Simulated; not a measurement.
## GaN with Sn replacing Ga: gradients before and after relaxing the atoms

Start: a supercell of GaN (wurtzite type, P6_3mc) built from an entry of the Crystallography Open Database (COD) (the entry's cell lengths or inner coordinates differ somewhat from later room-temperature determinations), with all atoms left at the host's positions.

```
Sn Ga N
1.0
     6.36000    0.00000    0.00000
    -4.77000    8.26188    0.00000
     0.00000    0.00000   10.33200
Sn Ga N
1 23 24
Direct
  0.16667 0.22222 0.00000
  0.16667 0.22222 0.50000
  0.16667 0.55556 0.00000
  0.16667 0.55556 0.50000
  0.16667 0.88889 0.00000
  0.16667 0.88889 0.50000
  0.66667 0.22222 0.00000
  0.66667 0.22222 0.50000
  0.66667 0.55556 0.00000
  0.66667 0.55556 0.50000
  0.66667 0.88889 0.00000
  0.66667 0.88889 0.50000
  0.33333 0.11111 0.25000
  0.33333 0.11111 0.75000
  0.33333 0.44444 0.25000
  0.33333 0.44444 0.75000
  0.33333 0.77778 0.25000
  0.33333 0.77778 0.75000
  0.83333 0.11111 0.25000
  0.83333 0.11111 0.75000
  0.83333 0.44444 0.25000
  0.83333 0.44444 0.75000
  0.83333 0.77778 0.25000
  0.83333 0.77778 0.75000
  0.16667 0.22222 0.18750
  0.16667 0.22222 0.68750
  0.16667 0.55556 0.18750
  0.16667 0.55556 0.68750
  0.16667 0.88889 0.18750
  0.16667 0.88889 0.68750
  0.66667 0.22222 0.18750
  0.66667 0.22222 0.68750
  0.66667 0.55556 0.18750
  0.66667 0.55556 0.68750
  0.66667 0.88889 0.18750
  0.66667 0.88889 0.68750
  0.33333 0.11111 0.43750
  0.33333 0.11111 0.93750
  0.33333 0.44444 0.43750
  0.33333 0.44444 0.93750
  0.33333 0.77778 0.43750
  0.33333 0.77778 0.93750
  0.83333 0.11111 0.43750
  0.83333 0.11111 0.93750
  0.83333 0.44444 0.43750
  0.83333 0.44444 0.93750
  0.83333 0.77778 0.43750
  0.83333 0.77778 0.93750
```

Atoms are numbered from 1 in the order listed; like atoms form one site, named after its first atom.

Computed with an electronic-structure code: DFT, PBE, plane waves and PAW, scalar-relativistic, 420 eV cutoff, Γ-centred 4×3×2 k-points, Fermi–Dirac smearing 0.01 eV, cell charge +1.

The largest force at the start is 2.3 eV/Å. Relaxing the ions at fixed cell moves them by 0.101 Å at most (atom 40, N) and 0.039 Å rms.

```json
{"site": "Sn", "atom": "1", "moved (Å)": "0.015", "first shell before": "4 N at 1.94–1.95 Å", "first shell after": "4 N at 2.04–2.05 Å", "V_zz before (10²¹ V/m²)": "-1.04", "η before": "0.15"}
{"site": "Ga2", "atom": "2", "moved (Å)": "0.002", "first shell before": "4 N at 1.94–1.95 Å", "first shell after": "4 N at 1.94–1.97 Å", "V_zz before (10²¹ V/m²)": "0.61", "η before": "0.08"}
{"site": "Ga5", "atom": "5", "moved (Å)": "0.037", "first shell before": "4 N at 1.94–1.95 Å", "first shell after": "4 N at 1.92–1.95 Å", "V_zz before (10²¹ V/m²)": "1.80", "η before": "0.40"}
{"site": "Ga7", "atom": "7", "moved (Å)": "0.015", "first shell before": "4 N at 1.94–1.95 Å", "first shell after": "4 N at 1.93–1.94 Å", "V_zz before (10²¹ V/m²)": "-1.78", "η before": "0.56"}
{"site": "Ga11", "atom": "11", "moved (Å)": "0.048", "first shell before": "4 N at 1.94–1.95 Å", "first shell after": "4 N at 1.92–1.95 Å", "V_zz before (10²¹ V/m²)": "1.86", "η before": "0.34"}
{"site": "Ga12", "atom": "12", "moved (Å)": "0.015", "first shell before": "4 N at 1.94–1.95 Å", "first shell after": "4 N at 1.94 Å", "V_zz before (10²¹ V/m²)": "0.22", "η before": "0.35"}
{"site": "Ga14", "atom": "14", "moved (Å)": "0.068", "first shell before": "4 N at 1.94–1.95 Å", "first shell after": "4 N at 1.92–1.97 Å", "V_zz before (10²¹ V/m²)": "1.74", "η before": "0.24"}
{"site": "Ga16", "atom": "16", "moved (Å)": "0.068", "first shell before": "4 N at 1.94–1.95 Å", "first shell after": "4 N at 1.92–1.97 Å", "V_zz before (10²¹ V/m²)": "1.69", "η before": "0.29"}
{"site": "Ga20", "atom": "20", "moved (Å)": "0.068", "first shell before": "4 N at 1.94–1.95 Å", "first shell after": "4 N at 1.92–1.97 Å", "V_zz before (10²¹ V/m²)": "1.73", "η before": "0.25"}
{"site": "Ga22", "atom": "22", "moved (Å)": "0.011", "first shell before": "4 N at 1.94–1.95 Å", "first shell after": "4 N at 1.93–1.95 Å", "V_zz before (10²¹ V/m²)": "0.36", "η before": "0.58"}
{"site": "Ga23", "atom": "23", "moved (Å)": "0.003", "first shell before": "4 N at 1.94–1.95 Å", "first shell after": "4 N at 1.94–1.95 Å", "V_zz before (10²¹ V/m²)": "-0.80", "η before": "0.13"}
{"site": "N25", "atom": "25", "moved (Å)": "0.098", "first shell before": "1 Sn at 1.94 Å, 3 Ga at 1.95 Å", "first shell after": "3 Ga at 1.96 Å, 1 Sn at 2.05 Å", "V_zz before (10²¹ V/m²)": "1.06", "η before": "0.14"}
{"site": "N38", "atom": "38", "moved (Å)": "0.092", "first shell before": "3 Ga at 1.94–1.95 Å, 1 Sn at 1.95 Å", "first shell after": "3 Ga at 1.93–1.97 Å, 1 Sn at 2.04 Å", "V_zz before (10²¹ V/m²)": "1.04", "η before": "0.26"}
{"site": "N40", "atom": "40", "moved (Å)": "0.101", "first shell before": "3 Ga at 1.94–1.95 Å, 1 Sn at 1.95 Å", "first shell after": "3 Ga at 1.95–1.97 Å, 1 Sn at 2.04 Å", "V_zz before (10²¹ V/m²)": "1.00", "η before": "0.23"}
{"site": "N42", "atom": "42", "moved (Å)": "0.011", "first shell before": "4 Ga at 1.94–1.95 Å", "first shell after": "4 Ga at 1.92–1.95 Å", "V_zz before (10²¹ V/m²)": "0.41", "η before": "0.89"}
{"site": "N48", "atom": "48", "moved (Å)": "0.020", "first shell before": "4 Ga at 1.94–1.95 Å", "first shell after": "4 Ga at 1.93–1.95 Å", "V_zz before (10²¹ V/m²)": "0.46", "η before": "0.69"}
```

(1) What are V_zz and η after the relaxation?

Answers

(1) 

```tsv
site	atom	V_zz after	η after	change of V_zz
Sn	1	1.57	0.27	+2.61
Ga2	2	1.65	0.09	+1.04
Ga5	5	2.27	0.52	+0.47
Ga7	7	1.94	0.19	–
Ga11	11	2.53	0.46	+0.67
Ga12	12	0.65	0.79	+0.43
Ga14	14	3.73	0.42	+1.99
Ga16	16	3.62	0.52	+1.93
Ga20	20	3.67	0.43	+1.94
Ga22	22	1.21	0.16	+0.85
Ga23	23	-0.46	0.55	+0.34
N25	25	1.79	0.03	+0.73
N38	38	1.63	0.11	+0.59
N40	40	1.75	0.15	+0.75
N42	42	-0.26	0.60	-0.67
N48	48	0.22	0.42	–
```

The largest change of V_zz along a kept axis is on Sn, from -1.04 to 1.57. Small gradients that grow severalfold: Ga22 (0.36 to 1.21), Ga24 (0.20 to 1.08), Ga18 (0.16 to 1.14). In per cent, |V_zz| changes by -43 to +173 on Ga, +57 to +75 on N (all sites that start above 0.5, bar those whose gradient vanishes or changes sign or whose main axis turns by over 40°). Where |V_zz| stays above 0.1 and the axes keep their order, η moves most on Ga12, from 0.35 to 0.79. On Ga11, Ga5, Sn, N42, N37, N43 (not all in the table) V_xx and V_yy change places (or their axes turn by over 50°), so the two values of η hide a larger change. V_zz changes sign on Sn (same axis), N42 (axis turned by 10°). On Ga7, N48, Ga21, N31, N46, N39, N26, N29 and 9 more sites (not all in the table) the largest principal value lies along another axis in the second run, so the two V_zz can't be compared directly. The table leaves out 32 of the 48 sites, with |V_zz| up to 2.67; their tensors move by 1.26 at most along any direction. The statements above cover all sites. The host's own positions weren't relaxed first, so part of the change far from the defect can be the host's relaxation.

The defect repeats with the cell of 48 atoms, so it feels its images: sites between two images don't show the values beside a lone defect, and zeros or small values of η there can come from the images' arrangement. Ga and N carry a gradient in the pure host already, so the values there aren't the defect's effect alone. The shape of the repeated cell lowers the symmetry of the defect's site from 3m to 1, so η and the spread among like neighbours partly reflect the cell. A uniform background compensates the cell's charge. Without spin–orbit coupling (the program notes it for Sn) the gradients can shift by some per cent, and by up to a factor of two, as the program warns. The cell keeps the host's lattice, and with the defect in it the PBE pressure is 11 GPa (in a charged cell this depends on the convention for the mean potential).
Before: The neighbours have not yet relaxed around the defect (largest force 2.3 eV/Å), and relaxing can change the values around it severalfold.

Run times: of two timed runs behind this (inputs of 48 atoms), the shorter took 2 min of wall time and the longer 6.6 min, on 4 threads of Arm Neoverse V1. Launch command: `dft run input.yaml --threads 4 --pin off --max-ram 8192MiB --backend cpu --events-out ev --progress --plain --runs-dir out`. The machines were shared, so the times are rough. The program was a development build.
